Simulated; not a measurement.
## RuN under changes of volume

One of the cells (11.886 Å³/atom); the others are scaled copies at fixed shape and fractional positions:

```
Ru N
1.0
     0.00000    2.28214    2.28214
     2.28214    0.00000    2.28214
     2.28214    2.28214    0.00000
Ru N
1 1
Direct
  0.00000 0.00000 0.00000
  0.25000 0.25000 0.25000
```

The cell comes from a database or a generator and needn't be the stable form of this composition.

```yaml
Program: an electronic-structure code
Functional: PBEsol
Potentials_or_basis: all-electron LAPW, scalar-relativistic
Cutoff: 409 eV (chosen from the basis error)
Basis_error_allowed: 0.001 eV/atom
k_mesh: 10 × 10 × 10
Occupations: fermi-dirac, width 0.05 eV
Spin: no spin polarisation
```

| volume (Å³/atom) | energy over the lowest point (meV/atom) | pressure (GPa) |
| --- | --- | --- |
| 11.173 | ? | ? |
| 11.410 | 0.00 | -0.7 |
| 11.648 | 5.28 | -6.3 |
| 11.886 | 18.47 | -11.4 |
| 12.123 | 38.71 | -15.8 |
| 12.361 | 65.20 | -19.8 |
| 12.599 | 97.26 | -23.3 |

Problem. What does the run at 11.173 Å³/atom give?

Solution. Energy over the lowest point 3.62 meV/atom; pressure 5.7 GPa.

Worked out: A Birch-Murnaghan fit of order 3 (a polynomial in V^(-2/3)) to the other rows has its minimum at 11.39 Å³/atom, just outside them, with B0 = V·E''(V) = 293 GPa and B' = 4.8. It gives 3.71 meV/atom at 11.173 Å³/atom, against the run's 3.62, and -dE/dV = 5.8 GPa, against 5.7.

Energies are extrapolated to zero smearing.

Timing: 7 timed runs behind this (PBEsol single point; inputs of 2 atoms) took 16 to 23 s of wall time each (median 18 s), on one thread of Intel Xeon at 2.7 GHz. Launch command: `dft run input.yaml --threads 1 --pin off --max-ram 3072MiB --backend cpu --events-out ev --progress --plain --runs-dir out`. The hosts were shared with other jobs. The program was a development build.
